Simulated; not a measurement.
# SbPt: strain and displacement

```xyz
4
Lattice="4.1300 0.0000 0.0000 -2.0650 3.5767 0.0000 0.0000 0.0000 5.4720" Properties=species:S:1:pos:R:3 pbc="T T T"
Sb    0.0000    2.3845    1.3680
Sb    2.0650    1.1922    4.1040
Pt    0.0000    0.0000    0.0000
Pt    0.0000    0.0000    2.7360
```

Atom numbers follow the list: Sb1, Sb2, Pt3, Pt4.

The cell is COD entry 1010041, as deposited and not checked against the literature; nothing was relaxed.

Spin–orbit coupling is left out, though it moves levels of the heavy atoms by tenths of an eV or more.

Level of theory: DFT, LDA, PAW with the program's default frozen-core files, scalar-relativistic.

Sampling and basis: a Γ-centred 11×11×8 k mesh, Fermi–Dirac smearing of 0.08 eV, cutoff 420 eV, no spin polarisation; the PAW files were made with PBE, and the program remakes their frozen cores for this functional.

The unchanged cell is at -0.10 GPa.

In a metal, stresses and small energies carry noise from the k mesh.

x, y and z are the Cartesian axes of the cell as listed; fractional coordinates follow a strain, and an engineering shear is twice the off-diagonal strain component.

**Question.** One change gave: energy change +0.8 meV/atom; stress change (xx, yy, zz, yz, xz, xy) 0.05, 0.03, 0.03, 0.34, 0.34, 0.54 GPa, compression positive; change of the force on Sb1 (-0.072, -0.001, -0.003) eV/Å. Which change was it?
A. equal xy, yz and zx engineering shear strains of +2 %
B. equal xy, yz and zx engineering shear strains of +1 %
C. equal xy, yz and zx engineering shear strains of -2 %
D. equal xy, yz and zx engineering shear strains of -1 %

**Answer.** D. For equal xy, yz and zx engineering shear strains of -2 %: energy change +3.1 meV/atom; stress change (xx, yy, zz, yz, xz, xy) 0.19, 0.13, 0.11, 0.72, 0.72, 1.13 GPa, compression positive; change of the force on Sb1 (-0.150, -0.006, -0.014) eV/Å. For equal xy, yz and zx engineering shear strains of +1 %: energy change +0.7 meV/atom; stress change (xx, yy, zz, yz, xz, xy) 0.04, 0.03, 0.03, -0.29, -0.29, -0.50 GPa, compression positive; change of the force on Sb1 (0.066, -0.001, -0.003) eV/Å. For equal xy, yz and zx engineering shear strains of +2 %: energy change +2.7 meV/atom; stress change (xx, yy, zz, yz, xz, xy) 0.17, 0.12, 0.10, -0.55, -0.55, -0.96 GPa, compression positive; change of the force on Sb1 (0.127, -0.004, -0.013) eV/Å.

Timing: 5 timed runs behind this (inputs of 4 atoms) took 51 s to 2.2 min of wall time each (median 94 s), on one thread of Arm Neoverse V1. Launch command: `dft run input.yaml --threads 1 --pin off --max-ram 4096MiB --backend cpu --events-out ev --progress --plain --runs-dir out`. The hosts were shared, and the program was a development build.
